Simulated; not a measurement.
# KNiF3 (Pm-3m): reference runs, part 2 of 2

Earlier steps stand in the parts before.

### Step 4. Single point, PBE, collinear spin, ferromagnetic start, 12.03 Å³/atom (volume scaled by 0.94)

input.yaml

```yaml
crystal:
  lattice:
    - [3.9183444349, 0.0, 0.0]
    - [0.0, 3.9183444349, 0.0]
    - [0.0, 0.0, 3.9183444349]
  atoms:
    - { symbol: Ni, position: [0.5, 0.5, 0.5], spin: 1.0 }
    - { symbol: K, position: [0.0, 0.0, 0.0] }
    - { symbol: F, position: [0.5, 0.0, 0.5] }
    - { symbol: F, position: [0.0, 0.5, 0.5] }
    - { symbol: F, position: [0.5, 0.5, 0.0] }
hamiltonian:
  xc: pbe
  pseudopotentials: { kind: paw }
magnetization:
  spin_polarized: true
kpoints:
  mp_grid: { grid: [7, 7, 7] }
scf:
  occupations: { method: fermi_dirac, width: 0.05 }
output:
  forces: true
  stress: true
  eigenvalues: true
```

Launch:

```bash
$ dft run input.yaml --threads 2 --pin off --max-ram 5120MiB --backend cpu --events-out ev --progress --plain --runs-dir out
```

It took 28 s on 2 threads of Intel Xeon at 2.70GHz, shared host; peak memory 0.5 GiB.

The run converged. Its results:

```
Free energy            : -9804.8555 eV
Pressure               : 11.9 GPa
Band gap on the k mesh : 0.67 eV, indirect (least direct gap 1.02 eV)
Net moment             : 2.00 μB per cell
Absolute moment        : 2.03 μB per cell
Site moments           : Ni +1.67; K -0.00; F +0.08 μB
```

Caveat: odd divisions of the mesh miss points on the zone boundary, where band edges often lie, so the gap on the mesh can be too wide; the pressure holds a Pulay correction of +0.6 GPa for the finite cutoff; a cell with one magnetic atom can't hold antiferromagnetic order, which such compounds often take.

### Step 5. Single point, PBE, collinear spin, ferromagnetic start, 12.29 Å³/atom (volume scaled by 0.96)

Changes to input.yaml since step 4:

```diff
@@ -2,5 +2,5 @@
   lattice:
-    - [3.9183444349, 0.0, 0.0]
-    - [0.0, 3.9183444349, 0.0]
-    - [0.0, 0.0, 3.9183444349]
+    - [3.9459393189, 0.0, 0.0]
+    - [0.0, 3.9459393189, 0.0]
+    - [0.0, 0.0, 3.9459393189]
   atoms:
```

Launch:

```bash
$ dft run input.yaml --threads 2 --pin off --max-ram 5120MiB --backend cpu --events-out ev --progress --plain --runs-dir out
```

Wall time 27 s (2 threads of Intel Xeon at 2.70GHz, shared host); peak memory 0.5 GiB.

Results (log left out):

| Item | Value |
| --- | --- |
| Free energy | -9804.9405 eV |
| Pressure | 9.4 GPa |
| Band gap on the k mesh | 0.72 eV, indirect (least direct gap 1.06 eV) |
| Net moment | 2.00 μB per cell |
| Absolute moment | 2.03 μB per cell |
| Site moments | Ni +1.68; K -0.00; F +0.08 μB |

Caveat: odd divisions of the mesh miss points on the zone boundary, where band edges often lie, so the gap on the mesh can be too wide; the pressure holds a Pulay correction of +0.6 GPa for the finite cutoff; a cell with one magnetic atom can't hold antiferromagnetic order, which such compounds often take.

### Step 6. Single point, PBE, collinear spin, ferromagnetic start, 12.54 Å³/atom (volume scaled by 0.98)

Changes to input.yaml since step 5:

```diff
@@ -2,5 +2,5 @@
   lattice:
-    - [3.9459393189, 0.0, 0.0]
-    - [0.0, 3.9459393189, 0.0]
-    - [0.0, 0.0, 3.9459393189]
+    - [3.9731535535, 0.0, 0.0]
+    - [0.0, 3.9731535535, 0.0]
+    - [0.0, 0.0, 3.9731535535]
   atoms:
```

Potentials or basis: built-in PAW.

Launch:

```bash
$ dft run input.yaml --threads 2 --pin off --max-ram 5120MiB --backend cpu --events-out ev --progress --plain --runs-dir out
```

Run time: 24 s. Hardware: 2 threads of Intel Xeon at 2.70GHz, shared host; peak memory 0.5 GiB.

It converged, with:

| Property | Result |
| --- | --- |
| Free energy | -9805.0061 eV |
| Pressure | 7.1 GPa |
| Band gap on the k mesh | 0.76 eV, indirect (least direct gap 1.09 eV) |
| Net moment | 2.00 μB per cell |
| Absolute moment | 2.03 μB per cell |
| Site moments | Ni +1.68; K -0.00; F +0.08 μB |

Caveat: odd divisions of the mesh miss points on the zone boundary, where band edges often lie, so the gap on the mesh can be too wide; the pressure holds a Pulay correction of +0.6 GPa for the finite cutoff; a cell with one magnetic atom can't hold antiferromagnetic order, which such compounds often take.

### Step 7. Single point, PBE, collinear spin, ferromagnetic start, 12.80 Å³/atom

Changes to input.yaml since step 6:

```diff
@@ -2,5 +2,5 @@
   lattice:
-    - [3.9731535535, 0.0, 0.0]
-    - [0.0, 3.9731535535, 0.0]
-    - [0.0, 0.0, 3.9731535535]
+    - [4.0, 0.0, 0.0]
+    - [0.0, 4.0, 0.0]
+    - [0.0, 0.0, 4.0]
   atoms:
```

Launch:

```bash
$ dft run input.yaml --threads 2 --pin off --max-ram 5120MiB --backend cpu --events-out ev --progress --plain --runs-dir out
```

It took 10 s on 2 threads of Intel Xeon at 2.70GHz, shared host; peak memory 0.4 GiB.

It converged, with:

```
Free energy            : -9805.0549 eV
Pressure               : 5.1 GPa
Band gap on the k mesh : 0.81 eV, indirect (least direct gap 1.12 eV)
Net moment             : 2.00 μB per cell
Absolute moment        : 2.03 μB per cell
Site moments           : Ni +1.68; K -0.00; F +0.08 μB
```

Caveat: odd divisions of the mesh miss points on the zone boundary, where band edges often lie, so the gap on the mesh can be too wide; the pressure holds a Pulay correction of +0.6 GPa for the finite cutoff; a cell with one magnetic atom can't hold antiferromagnetic order, which such compounds often take.

### Step 8. Single point, PBE, collinear spin, ferromagnetic start, 13.06 Å³/atom (volume scaled by 1.02)

Changes to input.yaml since step 7:

```diff
@@ -2,5 +2,5 @@
   lattice:
-    - [4.0, 0.0, 0.0]
-    - [0.0, 4.0, 0.0]
-    - [0.0, 0.0, 4.0]
+    - [4.0264908382, 0.0, 0.0]
+    - [0.0, 4.0264908382, 0.0]
+    - [0.0, 0.0, 4.0264908382]
   atoms:
@@ -24 +24,5 @@
   eigenvalues: true
+  write_density: true
+  write_potential: true
+  elf: true
+  volumetric_format: npy
```

Launch:

```bash
$ dft run input.yaml --threads 2 --pin off --max-ram 5120MiB --backend cpu --events-out ev --progress --plain --runs-dir out
```

Run time: 7.8 s. Hardware: 2 threads of Intel Xeon at 2.70GHz, shared host; peak memory 0.41 GiB.

The run converged. Its results:

| Quantity | Value |
| --- | --- |
| Free energy | -9805.0877 eV |
| Pressure | 3.2 GPa |
| Band gap on the k mesh | 0.85 eV, indirect (least direct gap 1.13 eV) |
| Net moment | 2.00 μB per cell |
| Absolute moment | 2.03 μB per cell |
| Site moments | Ni +1.69; K -0.00; F +0.08 μB |

Caveat: odd divisions of the mesh miss points on the zone boundary, where band edges often lie, so the gap on the mesh can be too wide; the pressure holds a Pulay correction of +0.6 GPa for the finite cutoff; a cell with one magnetic atom can't hold antiferromagnetic order, which such compounds often take.

### Step 9. Single point, PBE, collinear spin, ferromagnetic start, 13.31 Å³/atom (volume scaled by 1.04)

Changes to input.yaml since step 8:

```diff
@@ -2,5 +2,5 @@
   lattice:
-    - [4.0264908382, 0.0, 0.0]
-    - [0.0, 4.0264908382, 0.0]
-    - [0.0, 0.0, 4.0264908382]
+    - [4.0526376153, 0.0, 0.0]
+    - [0.0, 4.0526376153, 0.0]
+    - [0.0, 0.0, 4.0526376153]
   atoms:
@@ -24,5 +24 @@
   eigenvalues: true
-  write_density: true
-  write_potential: true
-  elf: true
-  volumetric_format: npy
```

Potentials or basis: built-in PAW.

Launch:

```bash
$ dft run input.yaml --threads 2 --pin off --max-ram 5120MiB --backend cpu --events-out ev --progress --plain --runs-dir out
```

It took 7.3 s on 2 threads of Intel Xeon at 2.70GHz, shared host; peak memory 0.41 GiB.

The run converged. Its results:

| Quantity | Value |
| --- | --- |
| Free energy | -9805.1067 eV |
| Pressure | 1.6 GPa |
| Band gap on the k mesh | 0.87 eV, indirect (least direct gap 1.13 eV) |
| Net moment | 2.00 μB per cell |
| Absolute moment | 2.03 μB per cell |
| Site moments | Ni +1.69; K -0.00; F +0.08 μB |

Caveat: odd divisions of the mesh miss points on the zone boundary, where band edges often lie, so the gap on the mesh can be too wide; the pressure holds a Pulay correction of +0.6 GPa for the finite cutoff; a cell with one magnetic atom can't hold antiferromagnetic order, which such compounds often take.

### Step 10. Single point, PBE, collinear spin, ferromagnetic start, 13.57 Å³/atom (volume scaled by 1.06)

Changes to input.yaml since step 9:

```diff
@@ -2,5 +2,5 @@
   lattice:
-    - [4.0526376153, 0.0, 0.0]
-    - [0.0, 4.0526376153, 0.0]
-    - [0.0, 0.0, 4.0526376153]
+    - [4.0784512897, 0.0, 0.0]
+    - [0.0, 4.0784512897, 0.0]
+    - [0.0, 0.0, 4.0784512897]
   atoms:
```

Launch:

```bash
$ dft run input.yaml --threads 2 --pin off --max-ram 5120MiB --backend cpu --events-out ev --progress --plain --runs-dir out
```

Run time: 7.8 s. Hardware: 2 threads of Intel Xeon at 2.70GHz, shared host; peak memory 0.41 GiB.

The run converged. Its results:

```yaml
Free_energy: -9805.1133 eV
Pressure: 0.1 GPa
Band_gap_on_the_k_mesh: 0.87 eV, indirect (least direct gap 1.12 eV)
Net_moment: 2.00 μB per cell
Absolute_moment: 2.03 μB per cell
Site_moments: Ni +1.69; K -0.00; F +0.08 μB
```

Caveat: odd divisions of the mesh miss points on the zone boundary, where band edges often lie, so the gap on the mesh can be too wide; the pressure holds a Pulay correction of +0.5 GPa for the finite cutoff; a cell with one magnetic atom can't hold antiferromagnetic order, which such compounds often take.

### Step 11. Equation of state, PBE, collinear spin, ferromagnetic start

Potentials or basis: built-in PAW.

No new run: the results of the series are fitted here.

What came out:

* Equilibrium volume: 13.58 Å³/atom (rough: see the caveat)
* Bulk modulus: 74 GPa (rough)

Energy against volume, from the lowest point:
| volume (Å³/atom) | energy (meV/atom) |
| --- | --- |
| 12.032 | 51.56 |
| 12.288 | 34.56 |
| 12.544 | 21.44 |
| 12.800 | 11.69 |
| 13.056 | 5.13 |
| 13.312 | 1.33 |
| 13.568 | 0.00 |

Caveat: the minimum lies near or beyond the end of the volumes run.

### Step 12. The runs side by side

| task | cell | gap on the mesh (eV) | pressure (GPa) | moment (μB) |
| --- | --- | --- | --- | --- |
| single point | as given | 0.81 | 5.1 | 2.00 |
| single point | atoms moved at random, drawn with an rms of 0.05 Å | 0.81 | 5.2 | 2.00 |
| equation of state | as given | - | - | - |

Alike in all rows: level PBE; potentials or basis built-in PAW; spin collinear, ferromagnetic start; k mesh 7 × 7 × 7; cutoff (eV) 420; smearing fermi-dirac 0.05 eV.

Caveats: odd divisions of the mesh miss points on the zone boundary, where band edges often lie, so the gap on the mesh can be too wide (some runs); a cell with one magnetic atom can't hold antiferromagnetic order, which such compounds often take (some runs); the minimum lies near or beyond the end of the volumes run (some runs).

Absolute energies hang on the potentials; compare differences alone.
